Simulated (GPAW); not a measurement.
A calculation with GPAW 26.7.0 of BiO (ASE script, structure typed inline):

The input run.py:

```python
from ase import Atoms
from ase.dft.bandgap import bandgap
from ase.io import write
from ase.units import GPa
from gpaw import GPAW, PW

atoms = Atoms(['Bi', 'O'],
              cell=[[1.9998985427, 1.154641962, 3.1223286876],
                    [-1.9998985427, 1.154641962, 3.1223286876],
                    [0.0, -2.309283924, 3.1223286876]],
              scaled_positions=[[0.007272, 0.007272, 0.007272],
                                [0.267728, 0.267728, 0.267728]],
              pbc=True)

calc = GPAW(mode=PW(650),
            xc='PBE',
            kpts={'size': (7, 7, 7), 'gamma': True},
            occupations={'name': 'fermi-dirac', 'width': 0.05},
            nbands=20,
            maxiter=120,
            txt='gpaw.txt')
atoms.calc = calc
energy = atoms.get_potential_energy()
forces = atoms.get_forces()
stress = atoms.get_stress()
calc.write('gs.gpw')
write('result.traj', atoms)
print(f'Energy: {energy:.6f} eV')
print('Forces (eV/A):')
print(forces.round(4))
print('Stress (GPa):', (stress / GPa).round(3))
print('Fermi level:', round(calc.get_fermi_level(), 4), 'eV')
print(f'Gap: {bandgap(calc)[0]:.4f} eV, direct: {bandgap(calc, direct=True)[0]:.4f} eV')
```

Potentials or basis: GPAW PAW data sets (gpaw-data 1.2.1), pw.

The run is started by

```bash
$ OMP_NUM_THREADS=1 python run.py
```

The cell comes from a database or a generator and needn't be the stable form of this composition.

Write the same calculation in another form: ASE script, structure from a POSCAR.

As run:

run.py

```python
from ase.dft.bandgap import bandgap
from ase.io import read, write
from ase.units import GPa
from gpaw import GPAW, PW

atoms = read('POSCAR')

calc = GPAW(mode=PW(650),
            xc='PBE',
            kpts={'size': (7, 7, 7), 'gamma': True},
            occupations={'name': 'fermi-dirac', 'width': 0.05},
            nbands=20,
            maxiter=120,
            txt='gpaw.txt')
atoms.calc = calc
energy = atoms.get_potential_energy()
forces = atoms.get_forces()
stress = atoms.get_stress()
calc.write('gs.gpw')
write('result.traj', atoms)
print(f'Energy: {energy:.6f} eV')
print('Forces (eV/A):')
print(forces.round(4))
print('Stress (GPa):', (stress / GPa).round(3))
print('Fermi level:', round(calc.get_fermi_level(), 4), 'eV')
print(f'Gap: {bandgap(calc)[0]:.4f} eV, direct: {bandgap(calc, direct=True)[0]:.4f} eV')
```

POSCAR

```
BiO
1.0
    1.9998985427      1.1546419620      3.1223286876
   -1.9998985427      1.1546419620      3.1223286876
    0.0000000000     -2.3092839240      3.1223286876
Bi O
1 1
Direct
    0.0072720000      0.0072720000      0.0072720000
    0.2677280000      0.2677280000      0.2677280000
```

Potentials or basis: GPAW PAW data sets (gpaw-data 1.2.1), pw.

Command:

```console
$ OMP_NUM_THREADS=1 python run.py
```

Both were run:

|  | ASE script, structure typed inline | ASE script, structure from a POSCAR |
| --- | --- | --- |
| Pressure | -0.9 GPa | -0.9 GPa |
| Largest force | 0.012 eV/Å | 0.012 eV/Å |
| Band gap on the k mesh | none (metal or under the smearing width) | none (metal or under the smearing width) |

Keys that steer only the numerical path or the files written may differ.

Caveat: the cutoff is short for stress and forces, so pressures can be off by a GPa or more; spin-orbit coupling is left out, which moves the levels of the heavy elements; an odd number of electrons without spin polarisation forces a metal; a magnetic or distorted state may lie lower.

Of two timed runs behind this (PBE single point; inputs of 2 atoms), the shorter took 23 s of wall time and the longer 30 s, on one thread of AMD EPYC 7R43 (Zen 3) or Arm Neoverse V2. The hosts were shared with other jobs, which can slow a run.
